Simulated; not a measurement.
(100) slab cut from the bulk of HfS2, 15 Å of vacuum:

```xyz
12
Lattice="3.6514 0.0000 0.0000 0.0000 6.8573 0.0000 0.0000 0.0000 26.5948" Properties=species:S:1:pos:R:3 pbc="T T T"
S     0.0000    1.4468    7.5000
Hf    1.8257    0.0000    8.5541
S     0.0000    5.4105    9.6081
S     1.8257    1.4468   10.6622
Hf    0.0000    0.0000   11.7163
S     1.8257    5.4105   12.7704
S     0.0000    1.4468   13.8244
Hf    1.8257    0.0000   14.8785
S     0.0000    5.4105   15.9326
S     1.8257    1.4468   16.9866
Hf    0.0000    0.0000   18.0407
S     1.8257    5.4105   19.0948
```

Level of theory: DFT PBE, scalar-relativistic, plane waves, PAW. Cutoff 420 eV; k points 7×4×1 on the computed 12-atom cell (Γ-centred); Gaussian smearing, width 0.05 eV; no spin polarisation. The cell repeats along c with a dipole correction in the vacuum.

This base run converges in 9 iterations with a largest force of 2.397 eV/Å.

One setting at a time is then changed, some of them on purpose to poor values; changes count from the base run, energies are extrapolated to zero smearing, γ keeps the base's bulk energy, atoms stay where they are, and risky runs are capped at 50 to 100 iterations.

**Question.** What does each change do? occupations gaussian 0.01 eV.

**Answer.**
| change | outcome | SCF iterations | ΔE (meV/atom) | Δγ (J/m²) | largest force (eV/Å) | largest change of a force (eV/Å) |
| --- | --- | --- | --- | --- | --- | --- |
| occupations gaussian 0.01 eV | converged | 9 | 0.0 | 0.000 | 2.397 | 0.000 |

Spin–orbit coupling is left out, which can shift energies with elements as heavy as these.

Cost: 2 runs of about 2.7 core-minutes in all, on Intel Xeon Platinum 8488C (Sapphire Rapids) (shared hosts).